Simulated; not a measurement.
# Li3ClO under changes of volume

One of the cells (11.940 Å³/atom); the others are scaled copies at fixed shape and fractional positions:

```xyz
5
Lattice="3.9083 0.0000 0.0000 0.0000 3.9083 0.0000 0.0000 0.0000 3.9083" Properties=species:S:1:pos:R:3 pbc="T T T"
Cl    0.0000    0.0000    0.0000
O     1.9542    1.9542    1.9542
Li    1.9542    1.9542    0.0000
Li    1.9542    0.0000    1.9542
Li    0.0000    1.9542    1.9542
```

The cell comes from a database or a generator and needn't be the stable form of this composition.

* Program: an electronic-structure code
* Functional: PBEsol
* Potentials or basis: all-electron LAPW, scalar-relativistic
* Cutoff: 291 eV (chosen from the basis error)
* Basis error allowed: 0.001 eV/atom
* k mesh: 7 × 7 × 7
* Occupations: fermi-dirac, width 0.05 eV
* Spin: no spin polarisation

| volume (Å³/atom) | energy over the lowest point (meV/atom) | pressure (GPa) | gap on the mesh (eV) |
| --- | --- | --- | --- |
| 11.224 | 0.00 | 0.4 | 4.92 |
| 11.462 | 0.25 | -0.7 | 4.89 |
| 11.701 | 2.14 | -1.8 | 4.75 |
| 11.940 | 5.50 | -2.7 | 4.63 |
| 12.179 | 10.20 | -3.6 | 4.51 |
| 12.418 | 16.09 | -4.3 | 4.40 |
| 12.656 | ? | ? | ? |

**Question.** What does the run at 12.656 Å³/atom give?

**Answer.** Energy over the lowest point 23.05 meV/atom; pressure -5.0 GPa; gap on the mesh 4.29 eV.

Worked out: A Birch-Murnaghan fit of order 3 (a polynomial in V^(-2/3)) to the other rows has its minimum at 11.31 Å³/atom with B0 = V·E''(V) = 56 GPa and B' = 4.0. It gives 23.03 meV/atom at 12.656 Å³/atom, against the run's 23.05, and -dE/dV = -5.0 GPa, against -5.0. A parabola through the other rows of the gap, of slope -7.81 eV per unit of ln V there, extrapolates to 4.25 eV, against the run's 4.29.

Energies are extrapolated to zero smearing.

Caveats: an odd mesh through Γ misses points on the zone boundary, where band edges often lie.

The runs don't all hold the same shells in valence.

Time and hardware: 7 timed runs behind this (PBEsol single point; inputs of 5 atoms) took 1.9 to 2.1 s of wall time each (median 2 s), on 4 threads of Intel Xeon Platinum 8488C (Sapphire Rapids). Launch command: `dft run input.yaml --threads 4 --pin off --max-ram 12288MiB --backend cpu --events-out ev --progress --plain --runs-dir out`. The hosts were shared, and the program was a development build.
